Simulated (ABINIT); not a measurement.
# ZrPbO3 (P1) in ABINIT: single point with PBEsol

Aim: the single point of ZrPbO3 with PBEsol.

All numbers are computed with ABINIT 10.8.3 (patched build); they aren't measurements. Logs are shortened: lines on timing, memory, paths and dates and some standing lists are left out, and cuts for length are marked. The log counts tension as positive stress, the text compression.

### Step 1. The cell of the first run

The typed cell holds 5 atoms: a = 4.209 Å, b = 4.209 Å, c = 4.209 Å, α = 90.00°, β = 90.00°, γ = 90.00°.

The cell is a database's computed one.

### Step 2. Single point, PBEsol (atoms moved at random, drawn with an rms of 0.05 Å)

run.abi

```
pp_dirpath "./"
pseudos "Pb.upf, Zr.upf, O.upf"

acell 3*1.0
rprim
     7.9537306469     0.0000000000     0.0000000000
     0.0000000000     7.9537306469     0.0000000000
     0.0000000000     0.0000000000     7.9537306469
ntypat 3
znucl 82 40 8
natom 5
typat 1 2 3 3 3
xred
     0.4993850000     0.5004190000     0.5008420000
    -0.0035340000     0.0046210000     0.0046540000
    -0.0080400000     0.4988020000     0.0024560000
     0.0108310000     0.0091920000     0.4891450000
     0.5001100000     0.0032170000     0.0090990000
chkprim 0
chksymtnons 0
tolsym 1.0e-6

ecut 1142.878222 eV

kptopt 1
ngkpt 6 6 6
nshiftk 1
shiftk 0.0 0.0 0.0

ixc -116133

nband 27
occopt 3
tsmear 0.00183747

nstep 100
tolvrs 1.0e-10

iomode 3
prtwf 0
prtden 0
prteig 0
prtebands 0
enunit 2
```

Potentials or basis: PseudoDojo NC SR PBEsol v0.4.1 standard.

The run is started by

```console
abinit run.abi > log 2>&1
```

run.abo:

```text
.Version 10.8.3 of ABINIT
 Symmetries : space group P1 (#  1); Bravais aP (primitive triclinic)
================================================================================
 Values of the parameters that define the memory need of the present run
     intxc =       0    ionmov =       0      iscf =       7    lmnmax =       6
     lnmax =       6     mgfft =      48  mpssoang =       3    mqgrid =    3001
     natom =       5  nloc_mem =       1    nspden =       1   nspinor =       1
    nsppol =       1      nsym =       1    n1xccc =    2501    ntypat =       3
    occopt =       3   xclevel =       2
       mpw =        6565          nfft =      110592          nkpt =         112
================================================================================
================================================================================

--------------------------------------------------------------------------------
------------- Echo of variables that govern the present computation ------------
--------------------------------------------------------------------------------
 -outvars: echo values of preprocessed input variables --------
            acell      1.0000000000E+00  1.0000000000E+00  1.0000000000E+00 Bohr
              amu      2.07200000E+02  9.12240000E+01  1.59994000E+01
          chkprim           0
      chksymtnons           0
             ecut      4.20000000E+01 Hartree
           enunit           2
                       outvar_i_n : Printing only first  50 k-points.
              ixc     -116133
                       outvar_i_n : Printing only first  50 k-points.
         kptrlatt        6    0    0      0    6    0      0    0    6
          kptrlen      4.77223839E+01
            natom           5
            nband          27
            ngfft          48      48      48
             nkpt         112
            nstep         100
             nsym           1
           ntypat           3
                       prtocc : prtvol=0, do not print more k-points.
           occopt           3
           prtden           0
        prtebands           0
           prteig           0
            prtwf           0
            rprim      7.9537306469E+00  0.0000000000E+00  0.0000000000E+00
                       0.0000000000E+00  7.9537306469E+00  0.0000000000E+00
                       0.0000000000E+00  0.0000000000E+00  7.9537306469E+00
          spgroup           1
           tolsym      1.00000000E-06
           tolvrs      1.00000000E-10
           tsmear      1.83747000E-03 Hartree
            typat      1  2  3  3  3
                       outvars : Printing only first  50 k-points.
           xangst      2.1018780048E+00  2.1062300415E+00  2.1080104202E+00
                      -1.4874369212E-02  1.9449479380E-02  1.9588374169E-02
                      -3.3839821297E-02  2.0994241968E+00  1.0337139441E-02
                       4.5586953292E-02  3.8688512110E-02  2.0587785309E+00
[... 166 lines left out ...]
    5     -0.03800203862821    -0.04518821200065    -0.19233556887450
 frms,max,avg= 2.5481155E-01 7.9519054E-01   1.308E-04 -1.468E-04 -2.049E-04 e/A
 length scales=  1.000000000000  1.000000000000  1.000000000000 bohr
              =  0.529177210544  0.529177210544  0.529177210544 angstroms
 Fermi (or HOMO) energy (hartree) =   0.21572   Average Vxc (hartree)=  -0.41394
 Eigenvalues (hartree) for nkpt= 112  k points:
 kpt#   1, nband= 27, wtk=  0.00463, kpt=  0.0000  0.0000  0.0000 (reduced coord)
  -1.55429   -0.75306   -0.75234   -0.75224   -0.43381   -0.42104   -0.42092   -0.40421
  -0.40419   -0.40415   -0.39657   -0.39653   -0.05953    0.08259    0.08283    0.08313
   0.13814    0.13842    0.13906    0.15561    0.15668    0.15720    0.30476    0.30549
   0.30629    0.39746    0.39815
      occupation numbers for kpt#   1
   2.00000    2.00000    2.00000    2.00000    2.00000    2.00000    2.00000    2.00000
   2.00000    2.00000    2.00000    2.00000    2.00000    2.00000    2.00000    2.00000
   2.00000    2.00000    2.00000    2.00000    2.00000    2.00000    0.00000    0.00000
   0.00000    0.00000    0.00000
 prteigrs : prtvol=0 or 1, do not print more k-points.

 Fermi (or HOMO) energy (eV) =   5.87001   Average Vxc (eV)= -11.26381
 Eigenvalues (   eV  ) for nkpt= 112  k points:
 kpt#   1, nband= 27, wtk=  0.00463, kpt=  0.0000  0.0000  0.0000 (reduced coord)
 -42.29442  -20.49180  -20.47214  -20.46938  -11.80451  -11.45698  -11.45390  -10.99918
 -10.99848  -10.99758  -10.79110  -10.79007   -1.61982    2.24737    2.25383    2.26216
   3.75894    3.76654    3.78401    4.23427    4.26339    4.27753    8.29296    8.31288
   8.33445   10.81534   10.83424
 prteigrs : prtvol=0 or 1, do not print more k-points.

--- !EnergyTerms
iteration_state     : {dtset: 1, }
comment             : Components of total free energy in Hartree
kinetic             :  8.17032100994017E+01
hartree             :  3.09523180094183E+01
xc                  : -4.20919680115142E+01
Ewald energy        : -1.25758688383047E+02
psp_core            :  7.16196506736904E+00
local_psp           : -1.05722464854212E+02
non_local_psp       : -1.67710879920615E+01
internal            : -1.70526716064646E+02
'-kT*entropy'       : -1.51975470505143E-12
total_energy        : -1.70526716064648E+02
total_energy_eV     : -4.64026833609386E+03
band_energy         : -1.23705320141378E+01
...

 Cartesian components of stress tensor (hartree/bohr^3)
  sigma(1 1)=  2.47544882E-04  sigma(3 2)=  1.37034510E-06
  sigma(2 2)=  2.48929146E-04  sigma(3 1)=  2.72636120E-07
  sigma(3 3)=  2.36252442E-04  sigma(2 1)=  6.74378581E-07

-Cartesian components of stress tensor (GPa)         [Pressure= -7.1859E+00 GPa]
- sigma(1 1)=  7.28302186E+00  sigma(3 2)=  4.03169449E-02
- sigma(2 2)=  7.32374831E+00  sigma(3 1)=  8.02123158E-03
- sigma(3 3)=  6.95078682E+00  sigma(2 1)=  1.98409029E-02

== END DATASET(S) ==============================================================
================================================================================

 -outvars: echo values of variables after computation  --------
            acell      1.0000000000E+00  1.0000000000E+00  1.0000000000E+00 Bohr
           etotal     -1.7052671606E+02
            fcart     -1.0779714001E-03 -1.2516053867E-03 -1.6466415608E-03
                       1.8852177736E-03 -2.9069214233E-03 -6.6875467823E-03
                       4.4787632419E-04  6.1976827351E-03 -3.3894743440E-03
                      -5.1610070827E-04 -1.1603851135E-03  1.5463993992E-02
                      -7.3902198934E-04 -8.7877081159E-04 -3.7403313049E-03
            rprim      7.9537306469E+00  0.0000000000E+00  0.0000000000E+00
                       0.0000000000E+00  7.9537306469E+00  0.0000000000E+00
                       0.0000000000E+00  0.0000000000E+00  7.9537306469E+00
           strten      2.4754488160E-04  2.4892914554E-04  2.3625244203E-04
                       1.3703451035E-06  2.7263612007E-07  6.7437858134E-07
           xangst      2.1018780048E+00  2.1062300415E+00  2.1080104202E+00
                      -1.4874369212E-02  1.9449479380E-02  1.9588374169E-02
                      -3.3839821297E-02  2.0994241968E+00  1.0337139441E-02
                       4.5586953292E-02  3.8688512110E-02  2.0587785309E+00
                       2.1049294812E+00  1.3540137452E-02  3.8297081341E-02
             xred      4.9938500000E-01  5.0041900000E-01  5.0084200000E-01
                      -3.5340000000E-03  4.6210000000E-03  4.6540000000E-03
                      -8.0400000000E-03  4.9880200000E-01  2.4560000000E-03
                       1.0831000000E-02  9.1920000000E-03  4.8914500000E-01
                       5.0011000000E-01  3.2170000000E-03  9.0990000000E-03
 Calculation completed.
```

Wall time 14 min (1 thread of Arm Neoverse V2, shared host); peak memory 0.38 GiB.

Results:

```yaml
Free_energy: -4640.2683 eV
Pressure: -7.2 GPa
Largest_force: 0.798 eV/Å
Band_gap_on_the_k_mesh: 2.20 eV, indirect (least direct gap 2.34 eV)
Valence_electrons_inside_the_program's_atomic_spheres: Pb 10.00; Zr 8.28; O 6.15, 6.17, 6.16
```

Forces in eV/Å, atoms in the order of the input:
```
Pb  -0.055 -0.064 -0.085
Zr   0.097 -0.149 -0.344
O    0.023  0.319 -0.174
O   -0.027 -0.060  0.795
O   -0.038 -0.045 -0.192
```

Levels at points of the mesh, in eV from the valence-band top:
| k point | band 20 | band 21 | band 22 | band 23 | band 24 | band 25 |
| --- | --- | --- | --- | --- | --- | --- |
| (0.00, 0.00, 0.00) | -0.50 | -0.47 | -0.45 | 3.56 | 3.58 | 3.60 |
| (0.50, 0.00, 0.00) | -0.50 | -0.49 | -0.15 | 2.20 | 3.64 | 4.84 |
| (0.00, 0.50, 0.00) | -0.51 | -0.49 | -0.15 | 2.20 | 3.66 | 4.84 |
| (0.50, 0.50, 0.00) | -1.67 | -0.86 | 0.00 | 4.12 | 4.15 | 4.17 |
| (0.00, 0.00, 0.50) | -0.48 | -0.48 | -0.14 | 2.20 | 3.62 | 4.83 |
| (0.50, 0.00, 0.50) | -1.68 | -0.87 | 0.00 | 4.11 | 4.19 | 4.20 |
| (0.00, 0.50, 0.50) | -1.69 | -0.87 | -0.02 | 4.13 | 4.20 | 4.20 |
| (0.50, 0.50, 0.50) | -0.03 | -0.02 | -0.02 | 5.36 | 5.36 | 5.38 |

Caveat: spin-orbit coupling is left out, which as a rule narrows the gap of such compounds by several tenths of an eV.
